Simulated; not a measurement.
Nb₃Ga: input and output

Input file of the program:

```yaml
crystal:
  lattice:
    - [5.23093804, 0.0, 0.0]
    - [0.0, 5.23093804, 0.0]
    - [0.0, 0.0, 5.23093804]
  atoms:
    - { symbol: Nb, position: [0.25, 0.0, 0.5] }
    - { symbol: Nb, position: [0.5, 0.75, 0.0] }
    - { symbol: Nb, position: [0.75, 0.0, 0.5] }
    - { symbol: Nb, position: [0.5, 0.25, 0.0] }
    - { symbol: Nb, position: [0.0, 0.5, 0.75] }
    - { symbol: Nb, position: [0.0, 0.5, 0.25] }
    - { symbol: Ga, position: [0.0, 0.0, 0.0] }
    - { symbol: Ga, position: [0.5, 0.5, 0.5] }
kpoints:
  mp_grid: { grid: [5, 5, 5], shift: [0, 0, 0] }
  band_path:
    path:
      - [0.0, 0.0, 0.0]
      - [0.0, 0.5, 0.0]
      - [0.5, 0.5, 0.0]
      - [0.0, 0.0, 0.0]
      - [0.5, 0.5, 0.5]
      - [0.0, 0.5, 0.0]
      - [0.5, 0.5, 0.5]
      - [0.5, 0.5, 0.0]
    npoints: 8
magnetization:
  spin_polarized: true
scf:
  occupations: { method: fermi_dirac }
  lower_state_search: "off"
  max_iter: 200
hamiltonian:
  pseudopotentials: { kind: paw }
  xc: pbe
basis:
  ecutwfc: 420
  fft_grid_basis: typed
output:
  forces: true
  stress: true
  eigenvalues: true
  bader: true
  populations: true
  elf: true
  write_potential: true
  volumetric_format: npy
  dos:
    e_range: [-12, 8]
    de: 0.05
    projected: { site_lists: { Ga: [Ga], Nb: [Nb] } }
checkpoint:
  read: saved_state
```

The run starts from an earlier solution of this cell. The state carries no moments; the state need not be the lowest.

Parts of the output:

```
band count auto-derived: 69 (N_el = 104.0; filled up to band 52; 63 by the electrons, moments and atoms)
Pseudopotentials: kind: paw
Pseudopotential: Nb, paw, valence charge 13, recommended cutoff 420 eV (normal), Nb.paw
Pseudopotential: Ga, paw, valence charge 13, recommended cutoff 420 eV (normal), Ga.paw
Functional definition: PBE
  exchange = pbe_x(kappa = kappa, mu = beta*pi^2/3)
  correlation = pbe_c(beta = beta)
Crystal: 8 atoms, lattice volume = 143.133 Å³
Basis set: ecut = 420 eV, 2801 PW (Γ), exchange–correlation on 72×72×72 points (8 copies of the dense FFT grid, shifted against one another)
Bands: 69, of which v1, the nominal top of the filled ones, is band 52 counted from 1 (51 counted from 0)
Symmetry: 48 space group operations
Space group: Pm-3n (ITA 223), of the structure as read, at distance tolerance 5.2e-5 Å
k-points: 10 of 125
Initial density: read from a saved state, or passed on in memory by an earlier SCF of this step, an earlier step, the calling program or the single point that the run made first
Functional: x = pbe(κ = 0.804, μ = 0.2195), c = pbe(β = 0.0667)
Magnetization: 0.0000 μB (52.0000 up, 52.0000 down)
Absolute magnetization: 0.0000 μB (∫|ρ↑−ρ↓|)
Spin contamination: 0.0000 ħ² per cell (⟨S²⟩ above its minimum at these occupations)
Per-site moments (μB) at R_I (Å): [(0.0, 1.0789), (0.0, 1.0789), (0.0, 1.0789), (0.0, 1.0789), (0.0, 1.0789), (0.0, 1.0789), (0.0, 1.2062), (0.0, 1.2062)]
Free energy (F): -34881.3602 eV
Harris-Foulkes:  -34881.3602 eV  (|F-HF|=1.24e-10)
Internal energy: -34880.9776 eV  (E = F + TS)
E sigma→0 (E₀):  -34881.1689 eV
Entropy (-TS):   -0.3826 eV (-47.828 meV/atom)
Fermi energy:    16.0428 eV
--- Per-component energies (eV) ---
  E_band       = -452.3623
  E_kinetic    = 2595.6289
  E_local      = -7665.3043  (includes V_loc(G=0)·N_el)
  E_nonlocal   = 1566.8124
  E_hartree    = 2953.6017
  E_xc         = -1190.6438
  E_vxc        = -1392.8433  (∫ρ·V_xc dr)
  E_paw        = -22415.9657  (= ΣΔE_a)
  E_vpaw       = -1463.8584  (= ΣTr[D̂ρ^β])
  E_aug_tail   = -0.0001  (compensation charges beyond the density's cutoff)
  E_ewald      = -10725.1065
  E_smearing   = -0.3826  (= −TS)
--- Stress (GPa, compression-positive) ---
       -4.0741       0.0000       0.0000
        0.0000      -4.0741       0.0000
        0.0000       0.0000      -4.0741
  P = ⅓ Tr σ = -4.0741 GPa (-40.741 kbar)
--- Löwdin populations: 8 sites ---
  site symbol       q [e]    m [muB]
     0     Nb     12.7743     0.0000
     1     Nb     12.7743     0.0000
     2     Nb     12.7743     0.0000
     3     Nb     12.7743     0.0000
     4     Nb     12.7743     0.0000
     5     Nb     12.7743     0.0000
     6     Ga     13.5295     0.0000
     7     Ga     13.5295     0.0000
  spilling = 0.0028 (of n_electrons = 104.0000)
--- Bader charges: 8 sites ---
  site symbol  charge [e]  shift [e]    m [muB]
     0     Nb      0.2465     0.0000     0.0000
     1     Nb      0.2465     0.0000     0.0000
     2     Nb      0.2466     0.0000     0.0000
     3     Nb      0.2465     0.0000     0.0000
     4     Nb      0.2465     0.0000     0.0000
     5     Nb      0.2465     0.0000     0.0000
     6     Ga     -0.7396     0.0000     0.0000
     7     Ga     -0.7396     0.0000     0.0000
```

Total energies depend on the potentials used, so only differences within one code and one set of settings carry meaning.

Origin: a database entry at a rescaled volume. Caveats: the input typed no starting moments.

Timing: the run behind this (8 atoms in its input) took 35 s of wall time on one thread (processor not recorded). The program was a development build.
